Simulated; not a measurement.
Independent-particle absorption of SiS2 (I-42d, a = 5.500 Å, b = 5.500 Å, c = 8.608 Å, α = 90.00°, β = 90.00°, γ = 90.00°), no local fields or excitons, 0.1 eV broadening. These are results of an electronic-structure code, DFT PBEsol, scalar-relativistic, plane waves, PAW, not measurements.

Settings: cutoff 420 eV, Γ-centred mesh 6×6×6 on the computed 6-atom cell, Gaussian smearing of 0.02 eV; no spin polarisation. The spectrum is summed on a 9×9×9 mesh.

```yaml
crystal:
  lattice:
    - [-2.75003, 2.75003, 4.30420]
    - [2.75003, -2.75003, 4.30420]
    - [2.75003, 2.75003, -4.30420]
  atoms:
    - { symbol: Si, position: [0.00000, 0.00000, 0.00000] }
    - { symbol: Si, position: [0.75000, 0.25000, 0.50000] }
    - { symbol: S, position: [0.37500, 0.35029, 0.47529] }
    - { symbol: S, position: [0.64971, 0.12500, 0.02471] }
    - { symbol: S, position: [0.87500, 0.89971, 0.52471] }
    - { symbol: S, position: [0.10029, 0.62500, 0.97529] }
```

photon energy (eV), ε2,xx and a bar:
```
      0.0       0.00
      0.4       0.00
      0.8       0.00
      1.2       0.00
      1.6       0.00
      2.0       0.00
      2.4       0.00
      2.8       0.00
      3.2       0.01
      3.6       0.46 #
      4.0       6.31 ##############
      4.4       6.83 ###############
      4.8      11.18 #########################
      5.2       9.56 ######################
      5.6      13.24 ##############################
      6.0      10.94 #########################
      6.4      11.13 #########################
      6.8       8.76 ####################
      7.2       7.97 ##################
      7.6       7.85 ##################
      8.0       6.61 ###############
      8.4       6.94 ################
      8.8       5.94 #############
      9.2       4.75 ###########
      9.6       3.59 ########
     10.0       3.50 ########
     10.4       2.67 ######
     10.8       2.02 #####
     11.2       1.92 ####
     11.6       1.51 ###
     12.0       1.45 ###
     12.4       1.13 ###
     12.8       0.95 ##
     13.2       0.93 ##
     13.6       0.89 ##
     14.0       0.71 ##
```

The strongest peak lies near 5.6 eV. ε∞ (xx, yy, zz) = 6.5, 6.5, 6.2.

Cost: 1 run of about 2.4 core-minutes, on Intel Xeon Platinum 8259CL (Skylake/Cascade Lake) (shared hosts).